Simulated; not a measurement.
Theory: DFT PBE, scalar-relativistic, plane waves, PAW. Settings: cutoff 420 eV, Γ-centred meshes spaced at most about 0.3 Å⁻¹, and about 0.25 Å⁻¹ or finer for metals (2π included), Gaussian smearing. Spin is collinear in cells that carry moments; the others ran without spin or lost their moments.

These are static total energies at zero pressure.

Question: Which of these relaxed structures of ZrCl2 is the lowest in energy?
A.
(no moments)
```cif
data_structure
_symmetry_space_group_name_H-M 'P4/mmm'
_symmetry_Int_Tables_number 123
_cell_length_a 4.9915
_cell_length_b 4.9915
_cell_length_c 3.3073
_cell_angle_alpha 90.000
_cell_angle_beta 90.000
_cell_angle_gamma 90.000
_cell_volume 82.40
loop_
_atom_site_label
_atom_site_type_symbol
_atom_site_symmetry_multiplicity
_atom_site_Wyckoff_symbol
_atom_site_fract_x
_atom_site_fract_y
_atom_site_fract_z
_atom_site_occupancy
Zr1 Zr 1 a 0.00000 0.00000 0.00000 1
Cl1 Cl 2 f 0.50000 0.00000 0.00000 1
```

B.
(no moments)
```cif
data_structure
_symmetry_space_group_name_H-M 'I4/mmm'
_symmetry_Int_Tables_number 139
_cell_length_a 3.1943
_cell_length_b 3.1943
_cell_length_c 14.3146
_cell_angle_alpha 90.000
_cell_angle_beta 90.000
_cell_angle_gamma 90.000
_cell_volume 146.06
loop_
_atom_site_label
_atom_site_type_symbol
_atom_site_symmetry_multiplicity
_atom_site_Wyckoff_symbol
_atom_site_fract_x
_atom_site_fract_y
_atom_site_fract_z
_atom_site_occupancy
Zr1 Zr 2 a 0.00000 0.00000 0.00000 1
Cl1 Cl 4 e 0.00000 0.00000 0.39149 1
```

C.
(no moments)
```cif
data_structure
_symmetry_space_group_name_H-M 'R3m:H'
_symmetry_Int_Tables_number 160
_cell_length_a 3.4137
_cell_length_b 3.4137
_cell_length_c 22.0749
_cell_angle_alpha 90.000
_cell_angle_beta 90.000
_cell_angle_gamma 120.000
_cell_volume 222.78
loop_
_atom_site_label
_atom_site_type_symbol
_atom_site_symmetry_multiplicity
_atom_site_Wyckoff_symbol
_atom_site_fract_x
_atom_site_fract_y
_atom_site_fract_z
_atom_site_occupancy
Zr1 Zr 3 a 0.00000 0.00000 0.00008 1
Cl1 Cl 3 a 0.33333 0.66667 0.07760 1
Cl2 Cl 3 a 0.00000 0.00000 0.25588 1
```

D.
(parallel moments up to 0.3 μB)
```cif
data_structure
_symmetry_space_group_name_H-M 'P4/mmm'
_symmetry_Int_Tables_number 123
_cell_length_a 3.2057
_cell_length_b 3.2057
_cell_length_c 7.3848
_cell_angle_alpha 90.000
_cell_angle_beta 90.000
_cell_angle_gamma 90.000
_cell_volume 75.89
loop_
_atom_site_label
_atom_site_type_symbol
_atom_site_symmetry_multiplicity
_atom_site_Wyckoff_symbol
_atom_site_fract_x
_atom_site_fract_y
_atom_site_fract_z
_atom_site_occupancy
Zr1 Zr 1 c 0.50000 0.50000 0.00000 1
Cl1 Cl 2 g 0.00000 0.00000 0.79116 1
```

Answer: C. The next of these, D, lies 285 meV/atom higher. Forms: C 3R molybdenite type, R3m; D P4/mmm; B I4/mmm; A P4/mmm. Counting Cl atoms around Zr (those within 1.25 times the shortest such distance or 1.15 times the sum of covalent radii): C has Zr 6; D has Zr 8; B has Zr 8; A has Zr 4. Origin: A, B and D, invented; C, reached from a Materials Project cell. Shaken at random and relaxed again, A came back.

For metals, differences of a few meV/atom aren't resolved. Weakly bound directions are ill-defined at this level, which has no dispersion term (R3m, P4/mmm at 25.3 Å³/atom, I4/mmm), and this can change margins and order among such cells. The magnetic state reached may not be the lowest. Cells without such a test can be saddle points. Some structure types and database cells were kept out of the candidates from the start, so a known form may be missing.
